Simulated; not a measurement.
Two runs on SnSe

The cell is COD entry 9008725, as deposited and not checked against the literature; nothing was relaxed.

First run: DFT, PBE, all-electron LAPW, scalar-relativistic.

Command: `dft run input.yaml --threads 1 --pin off --max-ram 2048MiB --backend cpu --events-out ev --progress --plain --runs-dir out` The run took 13 s on 1 thread of Arm Neoverse V1, with other jobs on the host, peak memory 0.34 GiB.

```yaml
crystal:
  lattice:
    - [0.0, 3.01, 3.01]
    - [3.01, 0.0, 3.01]
    - [3.01, 3.01, 0.0]
  atoms:
    - { symbol: Sn, position: [0.0, 0.0, 0.0] }
    - { symbol: Se, position: [0.5, 0.5, 0.5] }
kpoints:
  mp_grid: { grid: [9, 9, 9] }
scf:
  occupations: { method: fermi_dirac, width: 0.28 }
hamiltonian:
  xc: pbe
  pseudopotentials: { kind: all_electron, lapw: { basis_error: 0.00025 } }
output:
  forces: true
  stress: true
  eigenvalues: true
```

Result: converged; pressure 0.91 GPa; gap on the k mesh 0.64 eV (the mesh can miss the band edges); 7 SCF iterations.

No spin–orbit coupling, which matters for the heavy atoms here.

The input is then changed:

```diff
@@ -11,4 +11,6 @@
 scf:
   occupations: { method: fermi_dirac, width: 0.28 }
+  convergence: { dr2_threshold: 1.0e-05 }
+  lower_state_search: standard
 hamiltonian:
   xc: pbe
```

Question: What does the second run give?

Answer: It converged; energy at zero smearing 0.0 meV/atom from the first run; pressure 0.92 GPa; gap on the k mesh 0.63 eV (the mesh can miss the band edges); 6 SCF iterations.

The results part of its log:

```
SCF 1 converged in 6 iterations: F = -234216.001176 eV  dr2 = 1.00e-7
SCF converged after 6 iterations
Free energy (F): -234216.001176 eV
Harris-Foulkes:  -234216.001178 eV  (|F-HF|=1.42e-6)
Internal energy: -234215.889415 eV  (E = F + TS)
E sigma→0 (E₀):  -234215.945295 eV
Entropy (-TS):   -0.111761 eV (-55.881 meV/atom)
Fermi energy:    11.022754 eV
--- Per-component energies (eV) ---
  E_band       = -2324.623096
  E_kinetic    = 244477.602052
  E_xc         = -6892.798370
  E_electrostatic = -471800.693097  (all electrons and nuclei)
  E_smearing   = -0.111761  (= −TS)
  E_closure    = 0.000000  (closes the sum)
  E_atoms      = -234207.782353  (free atoms, spherical and without spin; not in F)
  Σ components = -234216.001176   (vs F -234216.001176, Δ=0.00e0)
  Basis errors (estimates in eV, not in F): energy 9.8e-5 per atom: plane waves 8.8e-5 (4.8e-5 summed), levels above the bands 1.1e-15, relativity 1.7e-8, radial functions 9.9e-6, core shells 1.0e-9; eigenvalues (radial functions only) 1.3e-6; not estimated: angular momenta, meshes, grids; target (lapw.basis_error) 2.5e-4; muffin-tin radii Se 1.441 Å, Sn 1.569 Å
--- Forces (eV/Å), atoms counted from 1 ---
  atom   1  Sn     0.00000000     0.00000000    -0.00000000
  atom   2  Se     0.00000000    -0.00000000    -0.00000000
  max |Σ_I F_I| component: 8.71e-31 eV/Å
--- Stress (GPa, compression-positive) ---
        0.915157       0.000000      -0.000000
        0.000000       0.915157       0.000000
       -0.000000       0.000000       0.915157
  P = ⅓ Tr σ = 0.9152 GPa (9.152 kbar)
--- Band table (eV; the first three rows and the last of 35) ---
  k-point 0: bands = ["-197.2223", "-136.6889", "-136.6889", "-136.6889", "-118.7945", "-74.5811", "-74.5811", "-74.5811", "-36.9013", "-36.9013", "-36.8998", "-36.8998", "-36.8998", "-10.8043", "-10.8043", "-10.8043", "-10.8021", "-10.8021", "-3.0797", "5.7326", "8.6010", "8.6010", "8.6010", "15.1211", "15.1211", "15.1211", "16.6707", "16.6707", "16.6707", "18.9654"]
  k-point 1: bands = ["-197.2223", "-136.6889", "-136.6889", "-136.6889", "-118.7945", "-74.5811", "-74.5811", "-74.5811", "-36.9012", "-36.9012", "-36.8998", "-36.8998", "-36.8998", "-10.8040", "-10.8039", "-10.8039", "-10.8019", "-10.8019", "-2.9934", "5.2583", "8.6162", "8.6162", "8.9801", "14.3933", "14.5166", "14.5166", "16.6547", "16.9682", "16.9682", "19.7989"]
  k-point 2: bands = ["-197.2223", "-136.6889", "-136.6889", "-136.6889", "-118.7945", "-74.5811", "-74.5811", "-74.5811", "-36.9012", "-36.9012", "-36.8998", "-36.8998", "-36.8998", "-10.8059", "-10.8059", "-10.8033", "-10.7985", "-10.7985", "-2.7549", "4.3158", "8.6675", "8.6675", "9.6532", "13.2245", "13.4869", "13.4869", "16.8296", "17.7399", "17.7399", "21.6145"]
  k-point 34: bands = ["-197.2223", "-136.6889", "-136.6889", "-136.6889", "-118.7945", "-74.5811", "-74.5811", "-74.5811", "-36.9013", "-36.9012", "-36.8998", "-36.8997", "-36.8997", "-10.8211", "-10.8015", "-10.8010", "-10.7964", "-10.7874", "-1.8747", "3.7987", "6.2192", "6.2893", "9.8540", "12.3845", "15.3093", "15.6060", "17.5749", "18.4497", "22.2110", "22.9830"]
```
